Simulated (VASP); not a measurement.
# CsAu (Pm-3m) in VASP: further runs, part 2 of 2

VASP 6.6.1. Earlier steps stand in the parts before.

## 4. Single point, PBEsol

INCAR reads:

```
SYSTEM = CsAu
PREC = Accurate
ENCUT = 520
EDIFF = 1E-6
ISMEAR = 0
SIGMA = 0.05
LREAL = .False.
LASPH = .True.
NELM = 100
ALGO = Fast
ISIF = 2
LWAVE = .False.
LCHARG = .True.
LDIPOL = .True.
IDIPOL = 3
DIPOL = 0.5 0.5 0.500
GGA = PS
LELF = .True.
LVHAR = .True.
LVACPOTAV = .True.
NBANDS = 50
```

KPOINTS reads:

```
Automatic mesh
0
Gamma
  7 5 1
  0 0 0
```

POSCAR reads:

```
CsAu
1.0
    4.1641749362      0.0000000000      0.0000000000
    0.0000000000      5.8890326708      0.0000000000
    0.0000000000      0.0000000000     18.8335490063
Cs Au
4 4
Direct
    0.5000000000      0.0000000000      0.2654836854
    0.5000000000      0.5000000000      0.4218278951
    0.5000000000      0.0000000000      0.5781721049
    0.5000000000      0.5000000000      0.7345163146
    0.0000000000      0.5000000000      0.2654836854
    0.0000000000      0.0000000000      0.4218278951
    0.0000000000      0.5000000000      0.5781721049
    0.0000000000      0.0000000000      0.7345163146
```

Potentials or basis: VASP PAW PBE potentials, release 64 (Cs_sv, Au).

On the command line:

```console
$ cat potpaw_PBE.64/Cs_sv/POTCAR potpaw_PBE.64/Au/POTCAR > POTCAR
$ mpirun -np 1 vasp_std > vasp.out
```

OUTCAR:

```text
SYSTEM = CsAu
   PREC = Accurate
   ENCUT = 520
   EDIFF = 1E-6
   ISMEAR = 0
   LREAL = .False.
   LASPH = .True.
   NELM = 100
   ISIF = 2
   GGA = PS

 ion  position               nearest neighbor table
   1  0.500  0.000  0.265-
   2  0.500  0.500  0.422-
   3  0.500  0.000  0.578-
   4  0.500  0.500  0.735-
   5  0.000  0.500  0.265-
   6  0.000  0.000  0.422-
   7  0.000  0.500  0.578-
[... 843 lines left out ...]
  -------------------------------------------------------------------------------------
  Total        0.1044562     -1.4550661     -0.3101385      0.0000000      0.0000000      0.0000000
  in kB        0.3623594     -5.0476380     -1.0758735      0.0000000      0.0000000      0.0000000
  external PRESSURE =      -1.9203840 kB  Pullay stress =       0.0000000 kB

 VOLUME and BASIS-vectors are now :
 -----------------------------------------------------------------------------
  energy-cutoff  :      520.00
  volume of cell :      461.85
      direct lattice vectors                 reciprocal lattice vectors
     4.164174936  0.000000000  0.000000000     0.240143610  0.000000000  0.000000000
     0.000000000  5.889032671  0.000000000     0.000000000  0.169807175  0.000000000
     0.000000000  0.000000000 18.833549006     0.000000000  0.000000000  0.053096737

 POSITION                                       TOTAL-FORCE (eV/Angst)
 -----------------------------------------------------------------------------------
      2.08209      0.00000      5.00000         0.000000      0.000000     -0.047247
      2.08209      2.94452      7.94452         0.000000      0.000000     -0.036020
      2.08209      0.00000     10.88903         0.000000      0.000000      0.036020
      2.08209      2.94452     13.83355         0.000000      0.000000      0.047247
      0.00000      2.94452      5.00000         0.000000      0.000000      0.097619
      0.00000      0.00000      7.94452         0.000000      0.000000     -0.039288
      0.00000      2.94452     10.88903         0.000000      0.000000      0.039288
      0.00000      0.00000     13.83355         0.000000      0.000000     -0.097619
 -----------------------------------------------------------------------------------
    total drift:                                0.000000      0.000000      0.000000

  FREE ENERGIE OF THE ION-ELECTRON SYSTEM (eV)
  ---------------------------------------------------
  free  energy   TOTEN  =       -20.2941880491 eV

  energy  without entropy=      -20.2941880491  energy(sigma->0) =      -20.29418805

 vacuum level on the upper side and lower side of the slab         3.789         3.789
```

OSZICAR:

```text
N       E                     dE             d eps       ncg     rms          rms(c)
DAV:   1     0.586597488879E+03    0.58660E+03   -0.31860E+04  1200   0.131E+03
DAV:   2     0.423278034076E+02   -0.54427E+03   -0.51087E+03  1586   0.245E+02
DAV:   3    -0.194186711961E+02   -0.61746E+02   -0.60791E+02  1428   0.818E+01
DAV:   4    -0.212649202113E+02   -0.18462E+01   -0.18401E+01  1416   0.156E+01
DAV:   5    -0.213138350467E+02   -0.48915E-01   -0.48861E-01  1502   0.247E+00    0.497E+00
RMM:   6    -0.205537805175E+02    0.76005E+00   -0.15418E+00  1356   0.430E+00    0.188E+00
RMM:   7    -0.203756206213E+02    0.17816E+00   -0.47071E-01  1429   0.204E+00    0.107E+00
RMM:   8    -0.202958946794E+02    0.79726E-01   -0.13850E-01  1438   0.108E+00    0.326E-01
RMM:   9    -0.202871101822E+02    0.87845E-02   -0.47502E-02  1472   0.611E-01    0.235E-01
RMM:  10    -0.202847595893E+02    0.23506E-02   -0.14890E-02  1452   0.384E-01    0.132E-01
RMM:  11    -0.202859497928E+02   -0.11902E-02   -0.73000E-03  1454   0.237E-01    0.101E-01
RMM:  12    -0.202908985449E+02   -0.49488E-02   -0.52512E-03  1467   0.191E-01    0.570E-02
RMM:  13    -0.202925440411E+02   -0.16455E-02   -0.12043E-03  1468   0.996E-02    0.331E-02
RMM:  14    -0.202935235691E+02   -0.97953E-03   -0.42628E-04  1443   0.612E-02    0.122E-02
RMM:  15    -0.202941462089E+02   -0.62264E-03   -0.17613E-04  1538   0.359E-02    0.592E-03
RMM:  16    -0.202941782512E+02   -0.32042E-04   -0.34176E-05  1427   0.157E-02    0.301E-03
RMM:  17    -0.202941871290E+02   -0.88778E-05   -0.73262E-06  1162   0.757E-03    0.969E-04
RMM:  18    -0.202941880491E+02   -0.92010E-06   -0.17663E-06   993   0.310E-03
   1 F= -.20294188E+02 E0= -.20294188E+02  d E =-.272129E-18
```

stdout:

```text
POSCAR found type information on POSCAR CsAu
 POSCAR found :  2 types and       8 ions
 scaLAPACK will be used
 -----------------------------------------------------------------------------
[... 23 lines left out ...]
|     Did not find any points to average over, which means that no vacuum     |
|     field-free region was found. Please increase the size of  your cell     |
|     in the dimension of the dipole correction to obtain accurate            |
|     workfunction values.                                                    |
|                                                                             |
 -----------------------------------------------------------------------------
```

Run time: 3.5 min. Hardware: 1 thread of Intel Xeon 6975P-C (Granite Rapids), shared host; peak memory 0.6 GiB.

What came out:

| Property | Result |
| --- | --- |
| Free energy | -20.2942 eV |
| Largest force | 0.098 eV/Å |
| Band gap on the k mesh | 1.57 eV, indirect (least direct gap 1.76 eV) |
| Ionisation potential of the upper face | 4.11 eV |

Forces on the atoms (eV/Å):
```
Cs   0.000  0.000 -0.047
Cs   0.000  0.000 -0.036
Cs   0.000  0.000  0.036
Cs   0.000  0.000  0.047
Au   0.000  0.000  0.098
Au   0.000  0.000 -0.039
Au   0.000  0.000  0.039
Au   0.000  0.000 -0.098
```

Levels at points of the mesh, in eV from the valence-band top:
| k point | band 36 | band 37 | band 38 | band 39 | band 40 | band 41 | band 42 | band 43 | band 44 | band 45 |
| --- | --- | --- | --- | --- | --- | --- | --- | --- | --- | --- |
| (0.00, 0.00, 0.00) | -1.53 | -1.52 | -1.51 | -1.05 | -0.88 | 2.80 | 2.97 | 3.30 | 3.82 | 4.11 |

Caveat: the PAW data sets were made with another functional, which shifts forces and pressure a little; spin-orbit coupling is left out, which moves the levels of the heavy elements. As with any semilocal functional, this PBEsol gap is likely too small.

## 5. Summary

```tsv
task	cell	k mesh	cutoff (eV)	smearing	dipole correction	gap on the mesh (eV)	pressure (GPa)
single point	Pm-3m, 36.1 Å³/atom	6 × 6 × 6	520	gaussian 0.02 eV	no	0.76	0.0
relaxation of cell and atoms	relaxed	6 × 6 × 6	600	gaussian 0.02 eV	no	0.77	0.0
single point	Pmma, 57.73 Å³/atom	7 × 5 × 1	520	gaussian 0.05 eV	yes	1.57	-
```

Alike in all rows: level PBEsol; potentials or basis VASP PAW PBE potentials, release 64 (Cs_sv, Au); no spin polarisation.

Caveats: the PAW data sets were made with another functional, which shifts forces and pressure a little; spin-orbit coupling is left out, which moves the levels of the heavy elements.

Absolute energies hang on the potentials; compare differences alone.
